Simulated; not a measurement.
K2S (started from an entry of an open crystallographic database), relaxed with r2SCAN. Space group Fm-3m (No. 225), cubic; a = 7.405 Å in the conventional setting, 33.84 Å³ an atom. K has 4 S at 3.21 Å; S has 8 K at 3.21 Å.

The axes x, y and z are those of this cell:
```
K S
1.0
     0.00000    3.70272    3.70272
     3.70272    0.00000    3.70272
     3.70272    3.70272    0.00000
K S
2 1
Direct
  0.25000 0.25000 0.25000
  0.75000 0.75000 0.75000
  0.00000 0.00000 0.00000
```

Unstrained: The PBE gap is indirect, 2.381 eV (X to Γ), below the direct gap of 2.578 eV at Γ. r2SCAN gives an indirect gap of 2.754 eV, from X to Γ; the least direct gap is 2.952 eV at Γ. With HSE06 the valence top lies at X and the conduction bottom at Γ, 3.309 eV higher; the smallest vertical gap, at Γ, is 3.497 eV. Meshes: PBE 6×6×6, r2SCAN 6×6×6, HSE06 4×4×4. Strains are changes of length per length. After each strain the atoms were relaxed again with r2SCAN within the symmetry that the strain leaves, so tilts or polar shifts that break it weren't tested; points keep the names that they have in the unstrained zone. The values are computed, spin-unpolarised, and not measurements.

(1) One strain changed the r2SCAN stress by xx -1.11, yy -1.11, zz -0.54 GPa (compression positive) and the gap by -0.146 eV (PBE), -0.142 eV (r2SCAN), -0.161 eV (HSE06). Which kind of strain was it, and roughly how large?

(2) Estimate what isotropic -1.72 % on every length does to the gap.

Answers

(1) Biaxial +2.56 % in x and y, z held. The pattern of the stress gives the kind; the size needs the stiffness, so it is an estimate.

(2) PBE: the gap goes from 2.381 to 2.514 eV (+0.133 eV). r2SCAN: the gap goes from 2.754 to 2.884 eV (+0.130 eV). HSE06: the gap goes from 3.309 to 3.458 eV (+0.149 eV). The r2SCAN energy rises by 6.1 meV an atom.

The meshes of the hybrids are coarse, so their gaps aren't converged to the digits shown.

Wall time of the runs with 3 atoms in the input: PBE single point (3 runs), 0.72 to 0.99 s each; r2SCAN single point (3 runs), 1.6 to 2.2 s each; HSE06 single point (3 runs), 17 to 24 s each. They ran on 4 threads of Intel Xeon Platinum 8375C (Ice Lake) or Intel Xeon Platinum 8488C (Sapphire Rapids). Launch command: `dft run input.yaml --threads 4 --pin off --max-ram 5529MiB --backend cpu --events-out ev --progress --plain --runs-dir out`. The times give a sense of scale, and aren't a controlled comparison. The hosts were shared, and the program was a development build.
